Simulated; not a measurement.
**Nb$_{2}$O$_{5}$: opening a crack plane**

Nb$_{2}$O$_{5}$, C2/m, a = 12.895 Å, b = 3.824 Å, c = 3.983 Å, β = 90.7°. The structure is a Materials Project entry; whether it is the stable form wasn't checked. The program: r2SCAN, PAW, 500 eV, Γ-centred 6×6×2 mesh on 14 atoms, Gaussian smearing 0.05 eV; no spin polarisation. One cut on (100) per cell of 14 atoms is opened rigidly by x, between planes of O and Nb+O that stand 1.89 Å apart; y is the energy per area (15.229 Å², 1 eV/Å² = 16.02 J/m²).

```
x (Å) y (J/m²)
 0.00     0.000
 0.25     0.554
 0.50     1.582
 0.75     2.624
 1.00     3.498
 1.50     4.627
 2.00         ?
 3.00     5.708
 4.50     5.978
 6.00     6.099
```

Task: Fit the universal binding curve y = W[1 − (1 + x/l) e^(−x/l)] to the other rows, give the peak stress, and predict the missing value.

Result: Least squares gives W = 5.96 J/m² and l = 0.510 Å. The stress dy/dx peaks at x = l with W/(e l) = 43.0 GPa, for rigid faces. The last row already stands above W and still climbs, so W understates the work of separation; the faces are unlike and the gap shrinks from 2.7 to 0.0 eV, as in the field across a polar cut, whose slow tail the form lacks. At x = 2.00: x/l = 3.922, y = 5.379 J/m². The run gave 5.209 J/m², so the fit is 0.170 J/m² too high, 2.8 % of the span of the series, against an rms of 0.082 J/m² on the fitted rows. One length l has to serve both the bottom of the well and the tail, and here they ask for different ones.

Cost: 12 runs of about 11 core-minutes in all, on Intel Xeon 6975P-C (Granite Rapids) (shared hosts).